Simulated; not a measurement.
Runs of the program on HgS. It takes space group F-43m (No. 216, cubic). Conventional cell: a = 5.852 Å, b = 5.852 Å, c = 5.852 Å, α = 90.00°, β = 90.00°, γ = 90.00°. Hg (site symmetry -43m) is surrounded by 4 S at 2.53 Å. S (site symmetry -43m) has 4 Hg at 2.53 Å as nearest neighbours. Measurements of this composition are mostly on another form, of space group No. 152.

```tsv
task	level	cell	cutoff (eV)	points for each segment of the path	gap on the mesh (eV)	pressure (GPa)	relaxed volume (Å³/atom)
band structure	r2SCAN0	as given	500	4	1.28	1.5	-
band structure	r2SCANh	as given	500	4	0.38	2.2	-
relaxation of cell and atoms	PBEsol0	relaxed	420	-	1.00	0.0	(b)
relaxation of cell and atoms	HF	relaxed	420	-	6.39	0.0	(a)
band structure	PBEsol0	as given	420	4	1.00	0.0	-
```

Alike in all rows: potentials or basis built-in PAW; no spin polarisation; k mesh 4 × 4 × 4; smearing fermi-dirac 0.05 eV; the mesh is coarse, so values aren't converged.

**Question.** Estimate the missing entries.

**Answer.** (a) 27.88; (b) 25.05.

Caveats: all runs use coarse meshes; spin-orbit coupling is left out, which moves the levels of the heavy elements; the PAW data sets come from PBE, with cores solved anew for the run's functional, which leaves a small shift of forces and pressure; the thresholds are loose for stress (some runs); the plane-wave basis is chosen anew once the cell has moved, so the energies of steps on either side of that aren't comparable (some runs); the volume moved by +11 % from the deposited cell, more than functionals usually miss (some runs).

A k mesh can miss the band edges, and the runs leave out spin-orbit coupling on Hg.

Wall-clock times with 2 atoms in the input: PBEsol0 cell relaxation, 32 s; HF cell relaxation, 79 s; PBEsol0 band structure, 1.8 min; r2SCANh band structure, 2.2 min; r2SCAN0 band structure, 2.3 min. They ran on 2 threads of Intel Xeon at 2.7 GHz. Launch command: `dft run input.yaml --threads 2 --pin off --max-ram 5632MiB --backend cpu --events-out ev --progress --plain --runs-dir out`. Each time covers all that its run computed. The hosts were shared, and the program was a development build.
